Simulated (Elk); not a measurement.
Runs of Elk 11.2.3 (patched build) on Pt. Symmetry: Fm-3m, No. 225, cubic system. Conventional cell: a = 3.922 Å, b = 3.922 Å, c = 3.922 Å, α = 90.00°, β = 90.00°, γ = 90.00°. Pt (site symmetry m-3m) has 12 Pt at 2.77 Å as nearest neighbours. 

```csv
task,level,potentials or basis,spin,smearing,tasks,muffin-tin radii,gmaxvr,lmaxapw,lmaxo,rgkmax,gap on the mesh (eV),V0 of scaled cells (Å³/atom),B0 (GPa)
single point,PBE,APW+lo converged,off,fermi-dirac 0.05 eV,"[0, 33, 43, 53]",Pt 2.45 bohr,20,10,8,10,none,-,-
equation of state,LDA,APW+lo converged,off,fermi-dirac 0.05 eV,-,Pt 2.45 bohr,20,10,8,10,-,14.77,(a)
electric field gradients,PW91,APW+lo light,off,fermi-dirac 0.1 eV,"[0, 115, 110]",Pt 2.51 bohr,12,-,7,7,none,-,-
single point,PBE,APW+lo,off,fermi-dirac 0.05 eV,[0],Pt 2.45 bohr,14,9,8,8,none,-,-
single point,PBE,APW+lo with extra local orbitals,off,fermi-dirac 0.05 eV,"[0, 33, 43, 53]",Pt 2.45 bohr,16,10,8,8,none,-,-
equation of state,PBE,APW+lo converged,off,fermi-dirac 0.05 eV,-,Pt 2.45 bohr,20,10,8,10,-,15.66,248
```

Alike in all rows: cell as given; k mesh 12 × 12 × 12.

Problem. Estimate the missing entries.

Solution. (a) 306.

Caveats: quantities at the nuclei are uncertain in these runs (some runs); the basis is light, so values aren't converged (some runs).

A k mesh can miss the band edges, and the runs leave out spin-orbit coupling on Pt.

A gap of «none» marks a metal or a gap under the smearing width.

Not every run made on this cell is shown here.

Time and hardware: 6 timed runs behind this took 8.3 s to 2 min of wall time each (median 21 s), on 4 threads of Arm Neoverse V1 or Arm Neoverse V2. Among them: PBE single point (4 runs), 9.2 s to 2 min each; LDA equation of state, 1.7 min. Launch command: `OMP_NUM_THREADS=4 elk`. The times give a sense of scale, and aren't a controlled comparison. The hosts were shared with other jobs.
